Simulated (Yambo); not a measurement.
# KNbO3 (Pm-3m) in Yambo: a series of runs, part 2 of 2

Yambo 5.3.0.

## (4) Optical spectrum, PBEsol

Contents of optics5.in:

```
optics
chi
tddft
Chimod= "LRC"
% BndsRnXd
 1 | 40 |
%
NGsBlkXd= 1 Ry
% LongDrXd
 0 | 1 | 0 |
%
% QpntsRXd
 1 | 1 |
%
% EnRngeXd
 0 | 30 | eV
%
% DmRngeXd
 0.05 | 0.05 | eV
%
ETStpsXd= 300
LRC_alpha= -0.1
```

Contents of scf.in:

```
&CONTROL
  calculation = 'scf'
  prefix = 'pwscf'
  outdir = './tmp'
  pseudo_dir = './pseudo'
/
&SYSTEM
  ibrav = 0
  A = 4.02918278
  nat = 5
  ntyp = 3
  ecutwfc = 59
  nbnd = 28
  occupations = 'smearing'
  smearing = 'fd'
  degauss = 0.00367493
  force_symmorphic = .true.
/
&ELECTRONS
  conv_thr = 1d-09
  electron_maxstep = 120
  mixing_beta = 0.5
/
ATOMIC_SPECIES
Nb    92.9064 Nb.upf
K     39.0983 K.upf
O     15.9990 O.upf
CELL_PARAMETERS alat
   1.0000000000    0.0000000000    0.0000000000
   0.0000000000    1.0000000000    0.0000000000
   0.0000000000    0.0000000000    1.0000000000
ATOMIC_POSITIONS alat
Nb     0.5000000000    0.5000000000    0.5000000000
K      0.0000000000    0.0000000000    0.0000000000
O      0.5000000000    0.5000000000    0.0000000000
O      0.5000000000    0.0000000000    0.5000000000
O      0.0000000000    0.5000000000    0.5000000000
K_POINTS automatic
6 6 6 0 0 0
```

Contents of nscf.in:

```
&CONTROL
  calculation = 'nscf'
  prefix = 'pwscf'
  outdir = './tmp'
  pseudo_dir = './pseudo'
/
&SYSTEM
  ibrav = 0
  A = 4.02918278
  nat = 5
  ntyp = 3
  ecutwfc = 59
  nbnd = 40
  occupations = 'fixed'
  force_symmorphic = .true.
/
&ELECTRONS
  conv_thr = 1d-08
  diago_full_acc = .true.
  diago_thr_init = 1d-06
/
ATOMIC_SPECIES
Nb    92.9064 Nb.upf
K     39.0983 K.upf
O     15.9990 O.upf
CELL_PARAMETERS alat
   1.0000000000    0.0000000000    0.0000000000
   0.0000000000    1.0000000000    0.0000000000
   0.0000000000    0.0000000000    1.0000000000
ATOMIC_POSITIONS alat
Nb     0.5000000000    0.5000000000    0.5000000000
K      0.0000000000    0.0000000000    0.0000000000
O      0.5000000000    0.5000000000    0.0000000000
O      0.5000000000    0.0000000000    0.5000000000
O      0.0000000000    0.5000000000    0.5000000000
K_POINTS automatic
6 6 6 0 0 0
```

Potentials or basis: PseudoDojo 0.4.1 SR PBEsol standard.

The run is started by

```bash
$ OMP_NUM_THREADS=1 pw.x -in scf.in > scf.out
$ OMP_NUM_THREADS=1 pw.x -in nscf.in > nscf.out
$ cd tmp/pwscf.save; p2y; mv SAVE ../..; cd ../..
$ OMP_NUM_THREADS=1 yambo
$ OMP_NUM_THREADS=1 yambo -F optics5.in -J optics5 -C optics5_out
```

Yambo's report:

```text
[... sections 02.01 to 02.04 as in the set-up run ...]

  [02.05] Energies & Occupations
  ==============================

  [X] === General ===
  [X] Electronic Temperature                        :  0.000000  0.000000 [eV K]
  [X] Bosonic    Temperature                        :  0.000000  0.000000 [eV K]
  [X] Finite Temperature mode                       : no
  [X] El. density                                   :  0.61152E+24 [cm-3]
  [X] Fermi Level                                   :  8.095348 [eV]

  [X] === Gaps and Widths ===
  [X] Conduction Band Min                           :  1.464619 [eV]
  [X] Valence Band Max                              :  0.000000 [eV]
  [X] Filled Bands                                  :  20
  [X] Empty Bands                                   :   21   40
  [X] Direct Gap                                    :  2.132267 [eV]
  [X] Direct Gap localized at k                     :  1
  [X] Indirect Gap                                  :  1.464619 [eV]
  [X] Indirect Gap between kpts                     :  20   1
  [X] Last valence band width                       :  0.920477 [eV]
  [X] 1st conduction band width                     :  3.747866 [eV]

 [03] Transferred momenta grid and indexing
 ==========================================

 IBZ Q-points                                      :  20
 BZ  Q-points                                      :  216

 K/Q-points units:
 rlu = crystal or reduced units; cc = cartesian coordinates; iku = interal k-units

 Q [ 1]         [rlu]:  0.000000  0.000000  0.000000
 Q [ 2]         [rlu]:  0.000000  0.000000  0.166667
 Q [ 3]         [rlu]:  0.000000  0.000000  0.333333
 Q [ 4]         [rlu]:  0.000000  0.000000 -0.500000
 Q [ 5]         [rlu]:  0.000000  0.166667  0.166667
 Q [ 6]         [rlu]:  0.000000  0.166667  0.333333
 Q [ 7]         [rlu]:  0.000000  0.166667 -0.500000
 Q [ 8]         [rlu]:  0.000000  0.333333  0.333333
 Q [ 9]         [rlu]:  0.000000  0.333333 -0.500000
 Q [10]         [rlu]:  0.000000 -0.500000 -0.500000
 Q [11]         [rlu]:  0.166667  0.166667  0.166667
 Q [12]         [rlu]:  0.166667  0.166667  0.333333
 Q [13]         [rlu]:  0.166667  0.166667 -0.500000
 Q [14]         [rlu]:  0.166667  0.333333  0.333333
 Q [15]         [rlu]:  0.166667  0.333333 -0.500000
 Q [16]         [rlu]:  0.166667 -0.500000 -0.500000
 Q [17]         [rlu]:  0.333333  0.333333  0.333333
 Q [18]         [rlu]:  0.333333  0.333333 -0.500000
 Q [19]         [rlu]:  0.333333 -0.500000 -0.500000
 Q [20]         [rlu]: -0.500000 -0.500000 -0.500000

 [04] Dipoles
 ============

  [04.01] Setup: observables and procedures
  =========================================

  [WARNING] [x,Vnl] slows the Dipoles computation. To neglect it rename the ns.kb_pp file
  [WF-Oscillators/G space/Transverse up loader] Normalization (few states)  min/max  :  0.36196E-17   1.0000

  [WR./optics5//ndb.dipoles]------------------------------------------------------
   Brillouin Zone Q/K grids (IBZ/BZ)                :   20  216   20  216
   RL vectors                                       :   4337 [WF]
   Fragmentation                                    : yes
   Electronic Temperature                           :  0.000000 [K]
   Bosonic    Temperature                           :  0.000000 [K]
   DIP band range                                   :    1   40
   DIP band range limits                            :  20  21
   DIP e/h energy range                             : -1.000000 -1.000000 [eV]
   RL vectors in the sum                            :   4337
   [r,Vnl] included                                 : yes
   Bands ordered                                    : yes
   Direct v evaluation                              : no
   Approach used                                    : G-space v
   Dipoles computed                                 : R V P [G-space]
   Wavefunctions                                    : Perdew, Burke & Ernzerhof SOL(X)+Perdew, Burke & Ernzerhof SOL(C)

  [WARNING] [r,Vnl^pseudo] included in position and velocity dipoles.

  [WARNING] In case H contains other non local terms, these are neglected

 [05] Optics
 ===========

 [X-CG] R(p) Tot o/o(of R):    5744   86400     100
```

o-optics5.eel_q1_inv_LRC_dyson:

```text
# Electron Energy Loss @ Q(1):   0.00000000      1.00000000      0.00000000    [q->0 direction]
#
# [ X ] Hartree size                              :  19
# [GEN] GF Energies                               : Perdew, Burke & Ernzerhof SOL(X)+Perdew, Burke & Ernzerhof SOL(C)
# [GEN] Green`s Function                          : T-ordered
#
# [GEN] Gauge                                     : Length
# [GEN] [r,Vnl] included                          : yes
#
#    E[1] [eV]          Im(eel)            Re(eel)            Im(eel_o)          Re(eel_o)
#
        0.000000           0.001405          -0.143273           0.001400          -0.148436
        0.100334           0.001407          -0.143192           0.001403          -0.148356
        0.200669           0.001415          -0.142949           0.001410          -0.148113
        0.301003           0.001427          -0.142542           0.001423          -0.147707
        0.401338           0.001445          -0.141968           0.001441          -0.147133
        0.501672           0.001469          -0.141222           0.001465          -0.146388
[... 292 lines left out ...]
        29.89967           0.839167          -1.272864           0.234660          -1.944584
        30.00000           0.800075          -1.514910           0.273782          -1.844512
#
```

Run time: 55 s. Hardware: 1 thread of Arm Neoverse V2, shared host; peak memory 0.35 GiB.

What came out:

```
Band gap on the k mesh, mean-field level                              : 1.46 eV, indirect (least direct gap 2.13 eV)
Electronic dielectric constant along the field                        : 6.98
Electronic dielectric constant along the field, independent particles : 6.74
Peak of the energy-loss function                                      : 25.8 eV
```

Dielectric function (along the field direction of the input):
```csv
energy (eV),real part,imaginary part
0.30,7.01,0.07
0.80,7.25,0.08
1.30,7.83,0.12
1.81,9.36,0.32
2.31,9.07,6.97
2.81,7.72,0.93
3.31,14.98,3.12
3.81,-2.87,13.00
4.31,6.89,1.94
4.82,-1.08,9.07
5.32,-2.18,2.83
5.82,2.04,2.08
6.32,1.37,0.61
6.82,3.98,2.51
7.32,1.46,1.47
7.83,1.82,6.50
8.33,0.85,2.37
8.83,0.26,3.31
9.33,2.27,1.68
9.83,0.66,4.52
10.33,-1.01,2.12
10.84,-0.87,2.00
11.34,0.54,1.38
11.84,0.18,2.05
12.34,0.69,1.56
12.84,0.98,1.33
13.34,0.33,1.75
13.85,0.52,2.52
14.35,0.21,1.13
14.85,0.56,0.80
15.35,0.91,1.38
15.85,0.78,0.60
16.35,1.00,1.16
16.86,1.00,1.94
17.36,1.58,1.48
17.86,0.70,1.32
18.36,0.39,1.08
18.86,1.35,1.20
19.36,1.31,1.44
19.97,-0.16,1.32
```

Energy-loss function:
| energy (eV) | loss |
| --- | --- |
| 0.0 | 0.001 |
| 1.3 | 0.002 |
| 2.6 | 0.087 |
| 3.9 | 0.133 |
| 5.2 | 0.118 |
| 6.5 | 0.059 |
| 7.8 | 0.143 |
| 9.1 | 0.364 |
| 10.4 | 0.547 |
| 11.7 | 0.556 |
| 13.0 | 0.416 |
| 14.3 | 0.855 |
| 15.7 | 0.863 |
| 17.0 | 0.532 |
| 18.3 | 0.740 |
| 19.6 | 0.430 |
| 20.9 | 0.897 |
| 22.2 | 1.048 |
| 23.5 | 0.930 |
| 24.8 | 1.781 |
| 26.1 | 1.278 |
| 27.4 | 1.200 |
| 28.7 | 1.386 |
| 30.0 | 0.800 |

Caveat: the long-range kernel's strength is typed, not fitted to the crystal's screening; spectra need much finer meshes, so this one isn't converged; independent-particle spectra lack excitons. A k mesh can miss the band edges.

## (5) Optical spectrum, PBEsol

Contents of optics6.in:

```
optics
chi
Chimod= "IP"
% BndsRnXd
 1 | 40 |
%
% LongDrXd
 0 | 0 | 1 |
%
% QpntsRXd
 1 | 1 |
%
% EnRngeXd
 0 | 15 | eV
%
% DmRngeXd
 0.1 | 0.1 | eV
%
ETStpsXd= 300
```

scf.in is that of step 4.

nscf.in is that of step 4.

Potentials or basis: PseudoDojo 0.4.1 SR PBEsol standard.

The run is started by

```bash
$ OMP_NUM_THREADS=1 pw.x -in scf.in > scf.out
$ OMP_NUM_THREADS=1 pw.x -in nscf.in > nscf.out
$ cd tmp/pwscf.save; p2y; mv SAVE ../..; cd ../..
$ OMP_NUM_THREADS=1 yambo
$ mv SAVE/ns.kb_pp_pwscf SAVE/ns.kb_pp_pwscf_off
$ OMP_NUM_THREADS=1 yambo -F optics6.in -J optics6 -C optics6_out
```

Yambo's report:

```text
[... sections 02.01 to 02.04 as in the set-up run ...]

  [02.05] Energies & Occupations
  ==============================

  [X] === General ===
  [X] Electronic Temperature                        :  0.000000  0.000000 [eV K]
  [X] Bosonic    Temperature                        :  0.000000  0.000000 [eV K]
  [X] Finite Temperature mode                       : no
  [X] El. density                                   :  0.61152E+24 [cm-3]
  [X] Fermi Level                                   :  8.095348 [eV]

  [X] === Gaps and Widths ===
  [X] Conduction Band Min                           :  1.464619 [eV]
  [X] Valence Band Max                              :  0.000000 [eV]
  [X] Filled Bands                                  :  20
  [X] Empty Bands                                   :   21   40
  [X] Direct Gap                                    :  2.132267 [eV]
  [X] Direct Gap localized at k                     :  1
  [X] Indirect Gap                                  :  1.464619 [eV]
  [X] Indirect Gap between kpts                     :  20   1
  [X] Last valence band width                       :  0.920477 [eV]
  [X] 1st conduction band width                     :  3.747866 [eV]

 [03] Transferred momenta grid and indexing
 ==========================================

 IBZ Q-points                                      :  20
 BZ  Q-points                                      :  216

 K/Q-points units:
 rlu = crystal or reduced units; cc = cartesian coordinates; iku = interal k-units

 Q [ 1]         [rlu]:  0.000000  0.000000  0.000000
 Q [ 2]         [rlu]:  0.000000  0.000000  0.166667
 Q [ 3]         [rlu]:  0.000000  0.000000  0.333333
 Q [ 4]         [rlu]:  0.000000  0.000000 -0.500000
 Q [ 5]         [rlu]:  0.000000  0.166667  0.166667
 Q [ 6]         [rlu]:  0.000000  0.166667  0.333333
 Q [ 7]         [rlu]:  0.000000  0.166667 -0.500000
 Q [ 8]         [rlu]:  0.000000  0.333333  0.333333
 Q [ 9]         [rlu]:  0.000000  0.333333 -0.500000
 Q [10]         [rlu]:  0.000000 -0.500000 -0.500000
 Q [11]         [rlu]:  0.166667  0.166667  0.166667
 Q [12]         [rlu]:  0.166667  0.166667  0.333333
 Q [13]         [rlu]:  0.166667  0.166667 -0.500000
 Q [14]         [rlu]:  0.166667  0.333333  0.333333
 Q [15]         [rlu]:  0.166667  0.333333 -0.500000
 Q [16]         [rlu]:  0.166667 -0.500000 -0.500000
 Q [17]         [rlu]:  0.333333  0.333333  0.333333
 Q [18]         [rlu]:  0.333333  0.333333 -0.500000
 Q [19]         [rlu]:  0.333333 -0.500000 -0.500000
 Q [20]         [rlu]: -0.500000 -0.500000 -0.500000

 [04] Dipoles
 ============

  [04.01] Setup: observables and procedures
  =========================================

  [WF-Oscillators/G space/Transverse up loader] Normalization (few states)  min/max  :  0.36196E-17   1.0000

  [WR./optics6//ndb.dipoles]------------------------------------------------------
   Brillouin Zone Q/K grids (IBZ/BZ)                :   20  216   20  216
   RL vectors                                       :   4337 [WF]
   Fragmentation                                    : yes
   Electronic Temperature                           :  0.000000 [K]
   Bosonic    Temperature                           :  0.000000 [K]
   DIP band range                                   :    1   40
   DIP band range limits                            :  20  21
   DIP e/h energy range                             : -1.000000 -1.000000 [eV]
   RL vectors in the sum                            :   4337
   [r,Vnl] included                                 : no
   Bands ordered                                    : yes
   Direct v evaluation                              : no
   Approach used                                    : G-space v
   Dipoles computed                                 : R V P [G-space]
   Wavefunctions                                    : Perdew, Burke & Ernzerhof SOL(X)+Perdew, Burke & Ernzerhof SOL(C)

  [WARNING] [r,Vnl^pseudo] not included in position and velocity dipoles

  [WARNING] In case H contains other non local terms, also these are neglected

 [05] Optics
 ===========

 [X-CG] R(p) Tot o/o(of R):    5744   86400     100
```

It took 52 s on 1 thread of Arm Neoverse V2, shared host; peak memory 0.24 GiB.

Results:

```yaml
Band_gap_on_the_k_mesh_mean-field_level: 1.46 eV, indirect (least direct gap 2.13 eV)
Electronic_dielectric_constant_along_the_field: 7.51
```

Dielectric function (along the field direction of the input):
```csv
energy (eV),real part,imaginary part
0.25,7.53,0.14
0.75,7.73,0.16
1.25,8.23,0.22
1.76,9.44,0.50
2.26,10.93,5.76
2.76,7.67,1.53
3.26,12.79,3.45
3.76,2.46,10.73
4.31,7.17,3.20
4.82,0.32,8.85
5.32,-0.18,2.81
5.82,3.50,2.32
6.32,3.33,1.23
6.82,5.69,3.93
7.32,2.93,2.93
7.88,1.79,6.36
8.38,2.08,3.51
8.88,1.90,3.62
9.38,4.11,3.60
9.88,-0.07,6.66
10.38,-0.86,3.26
10.89,-1.12,2.60
11.44,0.24,2.14
11.94,0.07,2.14
12.44,0.67,2.53
12.94,0.87,2.65
13.44,0.25,2.05
13.95,-0.42,2.31
14.45,0.09,1.24
15.00,0.94,1.13
```

Caveat: spectra need much finer meshes, so this one isn't converged; independent-particle spectra lack excitons. A k mesh can miss the band edges.

## (6) The runs side by side

```csv
direction of the field or of q to 0,broadening,kernel,top of the energy range,energy points,other keys,gap on the mesh (eV)
x + y,0.2 eV,none (independent particles),20 eV,150,-,1.46
z,0.1 eV,Hartree (RPA with local fields),15 eV,300,-,1.46
y,0.05 eV,long-range correction,30 eV,300,"several, not listed",1.46
z,0.1 eV,none (independent particles),15 eV,300,"several, not listed",1.46
```

Alike in all rows: task optical spectrum; level PBEsol; potentials or basis PseudoDojo 0.4.1 SR PBEsol standard; no spin polarisation; cell as given; k mesh 6 × 6 × 6; cutoff (eV) 803; smearing fixed.

Caveats: spectra need much finer meshes, so this one isn't converged; independent-particle spectra lack excitons (some runs); these spectra lack excitons (some runs); the long-range kernel's strength is typed, not fitted to the crystal's screening (some runs).

Absolute energies hang on the potentials; compare differences alone.
